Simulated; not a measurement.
Zr4CdP6O24: Quadrupolar parameters

The cell is a Materials Project structure (computed, not necessarily an observed phase).

Space group R-3:H (No. 148); a = 8.8898, c = 22.1949 Å, γ = 120.00°.

```csv
site,Wyckoff,site symmetry,x,y,z
Zr1,6c,3.,0.0000,0.0000,0.8641
Zr3,6c,3.,0.0000,0.0000,0.3520
Cd,3b,-3.,0.0000,0.0000,0.5000
P,18f,1,0.6269,0.9493,0.4203
O12,18f,1,0.5344,0.8442,0.4756
O18,18f,1,0.1859,0.9891,0.3037
O24,18f,1,0.3582,0.8732,0.5801
O30,18f,1,0.0268,0.8390,0.4194
```

One atom of each set is listed; the run and its k-mesh use a cell of 35 atoms with edges of 9.00, 9.00, 9.00 Å.

Computed with an electronic-structure code: DFT, r2SCAN, plane waves and PAW, scalar-relativistic, 500 eV cutoff, Γ-centred 3×3×3 k-points, Fermi–Dirac smearing 0.02 eV.

C_Q = eQV_zz/h, which is 24.18 MHz for Q = 1 b and V_zz = 10²¹ V/m²; η = (V_xx − V_yy)/V_zz.

⁹¹Zr: I = 5/2, Q = -176.0 mb; ¹⁷O: I = 5/2, Q = -25.58 mb. Q values from Pyykkö, Mol. Phys. 116, 1328 (2018).

```
site  atoms                                    first shell  V_zz (10²¹ V/m²)     η  C_Q (MHz)
 Zr1      2                             6 O at 2.05–2.09 Å              4.08  0.00      -17.4
 Zr3      2                             6 O at 2.01–2.16 Å             -2.95  0.00       12.5
  Cd      1                                  6 O at 2.38 Å             -8.00  0.00          –
   P      6                             4 O at 1.51–1.55 Å             -1.47  0.69          –
 O12      6      1 P at 1.51 Å, 1 Zr at 2.09 Å, angle 160°              9.10  0.09      -5.63
 O18      6      1 P at 1.54 Å, 1 Zr at 2.01 Å, angle 156°              9.14  0.02      -5.65
 O24      6      1 P at 1.52 Å, 1 Zr at 2.05 Å, angle 147°              8.90  0.06      -5.51
 O30      6  1 P at 1.55 Å, 1 Zr at 2.16 Å, 1 Cd at 2.38 Å              9.05  0.60      -5.60
```

An axis of threefold or higher order runs through Zr1, Zr3 and Cd, so V_zz lies along it and η is zero. At O12, O18 and O24 V_zz points along the shorter of its two bonds, to P (within 4°) in each case. At O30 V_zz points along its shortest bond, to P (within 4°).

Cd, P have no stable isotope with a ground-state quadrupole moment in the table, so no C_Q is given.

Without spin–orbit coupling (the program notes it for Cd and Zr) the gradients can shift by some per cent, and by up to a factor of two, as the program warns.

Hardware: 1 thread of Arm Neoverse V2 (aarch64; 24 cores open to the job, memory cap 2.5 GiB, no GPU), a shared host with a load of 0.3 a core. Wall time 2.1 min, CPU time 2.1 min, peak memory 2 GiB.
